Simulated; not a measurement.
# A vibration from a frozen displacement in MoSe₂

These are results of DFT PBE+D3(BJ), scalar-relativistic, plane waves, PAW, not measurements. Settings: plane waves to 420 eV, k-mesh 12×12×2 (Γ-centred), Gaussian smearing 0.05 eV. No spin polarisation. Energies are free energies at this smearing, counted from the undisturbed cell; pressure is positive in compression.

The undisturbed cell (relaxed at this level):

```yaml
crystal:
  lattice:
    - [3.27620, 0.00000, 0.00000]
    - [-1.63810, 2.83727, 0.00000]
    - [0.00000, 0.00000, 12.73177]
  atoms:
    - { symbol: Mo, position: [0.33333, 0.66667, 0.25000] }
    - { symbol: Mo, position: [0.66667, 0.33333, 0.75000] }
    - { symbol: Se, position: [0.33333, 0.66667, 0.61848] }
    - { symbol: Se, position: [0.66667, 0.33333, 0.11848] }
    - { symbol: Se, position: [0.33333, 0.66667, 0.88152] }
    - { symbol: Se, position: [0.66667, 0.33333, 0.38152] }
```

Every Mo atom is moved by x along the Cartesian unit vector (-0.648, -0.374, -0.663); the cell and all other atoms stay fixed. The cell's volume is 118.35 Å³; the moved atoms weigh 191.900 u together and the others 315.884 u. Some rows repeat others by symmetry and weren't run.

| x (Å) | ΔE (meV/cell) | total force on the moved atoms along the move (eV/Å) | pressure (GPa) |
| --- | --- | --- | --- |
| -0.5000 | 5633.99 | 23.4300 | 16.3713 |
| -0.4375 | 4272.45 | 20.1601 | 12.4560 |
| -0.3750 | 3109.90 | 17.0886 | 9.1168 |
| -0.3125 | 2137.60 | 14.0094 | 6.2895 |
| -0.2500 | 1356.29 | 11.0165 | 3.9985 |
| -0.1875 | 757.83 | 8.1529 | 2.2440 |
| -0.1250 | 335.22 | 5.3838 | 1.0056 |
| -0.0625 | 83.57 | 2.6766 | 0.2685 |
| 0.0000 | 0.00 | 0.0000 | 0.0238 |
| 0.0625 | 83.57 | -2.6766 | 0.2685 |
| 0.1250 | 335.22 | -5.3838 | 1.0056 |
| 0.1875 | 757.83 | -8.1529 | 2.2440 |
| 0.2500 | 1356.29 | -11.0165 | 3.9985 |
| 0.3125 | 2137.60 | -14.0094 | 6.2895 |
| 0.3750 | 3109.90 | -17.0886 | 9.1168 |
| 0.4375 | 4272.45 | -20.1601 | 12.4560 |
| 0.5000 | 5633.99 | -23.4300 | 16.3713 |

Q: What frequency belongs to this motion?

A: The force constant is k = −dF/dx = 42.826 eV/Å², from the parabola through x = -0.0625, 0 and 0.0625. In every cell the moved atoms swing against the rest, so the mass is μ = m₁m₂/(m₁ + m₂) = 119.378 u, and ν̃ = 521.5 cm⁻¹ × √(|k|/μ) = 312 cm⁻¹. The pattern needn't be a normal mode: ν̃² is then a weighted mean of the squared nonzero frequencies at the zone centre of this cell, taken without macroscopic field, so it lies between the lowest and the highest of them.

Q: How far does the harmonic law reach?

A: At x = -0.500 Å, kx²/2 = 5353.21 meV against the computed 5633.99 meV (+5.2 %): the well is still close to harmonic there.

Q: The pressure changes with x². What does that say about the frequency under compression?

A: With E = k(V)x²/2, k ∝ V^(−2γ) and x scaling with the cell as V^(1/3), P − P0 = −∂E/∂V = (2γ − 2/3) ΔE/V. At x = 0.1250 Å, V(P − P0) = 118.35 × 0.98177 / 160.2 eV = 725.20 meV and ΔE = 335.22 meV, so γ = 1/3 + V(P − P0)/(2ΔE) = 1.42. This is the Grüneisen parameter of the motion under uniform scaling of the cell: shrinking the cell evenly by 1 % in volume raises the frequency by about 1.42 %.

The gap closes along the scan, which can put kinks into the curve.

Cost: 9 runs of about 2.1 core-minutes in all, on AMD EPYC 9R45 (Zen 5) (shared hosts).